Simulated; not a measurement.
**Al3Pd under changes of volume**

One of the cells (15.371 Å³/atom); the others are scaled copies at fixed shape and fractional positions:

```xyz
4
Lattice="3.9469 0.0000 0.0000 0.0000 3.9469 0.0000 0.0000 0.0000 3.9469" Properties=species:S:1:pos:R:3 pbc="T T T"
Pd    0.0000    0.0000    0.0000
Al    1.9735    1.9735    0.0000
Al    1.9735    0.0000    1.9735
Al    0.0000    1.9735    1.9735
```

The cell comes from a database or a generator and needn't be the stable form of this composition.

| Item | Value |
| --- | --- |
| Program | unnamed code |
| Functional | PBE |
| Potentials or basis | built-in PAW |
| Cutoff | 420 eV (not typed: the program's choice for these potentials) |
| k mesh | 7 × 7 × 7 |
| Occupations | fermi-dirac, width 0.05 eV |
| Spin | no spin polarisation |

```tsv
volume (Å³/atom)	energy over the lowest point (meV/atom)	pressure (GPa)
14.449	30.37	9.5
14.756	15.11	6.5
15.064	5.34	3.8
15.371	?	?
15.679	0.00	-0.8
15.986	3.44	-2.7
16.294	10.37	-4.4
```

Question: What does the run at 15.371 Å³/atom give?

Answer: Energy over the lowest point 0.48 meV/atom; pressure 1.4 GPa.

Worked out: A Birch-Murnaghan fit of order 3 (a polynomial in V^(-2/3)) to the other rows has its minimum at 15.56 Å³/atom with B0 = V·E''(V) = 108 GPa and B' = 4.8. It gives 0.48 meV/atom at 15.371 Å³/atom, against the run's 0.48, and -dE/dV = 1.3 GPa, against 1.4.

Energies are extrapolated to zero smearing.

Cost: 7 timed runs behind this (PBE single point; inputs of 4 atoms) took 0.95 to 1.2 s of wall time each (median 0.99 s), on 2 threads of Arm Neoverse V1. Launch command: `dft run input.yaml --threads 2 --pin off --max-ram 5632MiB --backend cpu --events-out ev --progress --plain --runs-dir out`. The hosts were shared, so the times are rough. The program was a development build.
